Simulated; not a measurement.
**Tl: the effect of target pressure**

The system is Tl.

```
Tl
1.0
     3.45600    0.00000    0.00000
    -1.72800    2.99298    0.00000
     0.00000    0.00000    5.52500
Tl
2
Cartesian
  1.7280 0.9977 4.1438
  0.0000 1.9953 1.3813
```

Alike in all runs:

```yaml
Program: an electronic-structure code
Task: relaxation of cell and atoms
Functional: PBEsol
Potentials_or_basis: all-electron LAPW, scalar-relativistic
Basis_error_allowed: 0.001 eV/atom
k_mesh: 9 × 9 × 5
Occupations: fermi-dirac, width 0.05 eV
Spin: no spin polarisation
```

Each run relaxes the cell or the atoms first.

```tsv
target pressure	relaxed volume (Å³/atom)
0 GPa	28.65
5 GPa	?
10 GPa	24.10
20 GPa	21.93
30 GPa	20.52
```

**Question.** What does the run with target pressure 5 GPa give?

**Answer.** Relaxed volume 25.81 Å³/atom.

Worked out: In Murnaghan's law V^(-B') rises as a straight line in P. The other rows fit best with B' = 4.6, V0 = 28.65 Å³/atom and B0 = 38 GPa, which gives 25.85 Å³/atom at 5 GPa, against the run's 25.81.

Caveats: the volume moved by over 15 % (some runs).

Run times: 5 timed runs behind this (PBEsol cell relaxation; inputs of 2 atoms) needed 2.3 to 3 min of wall time each (median 2.8 min), on one thread of AMD EPYC (Zen 3). The hosts were shared, so the times are rough. The program was a development build.
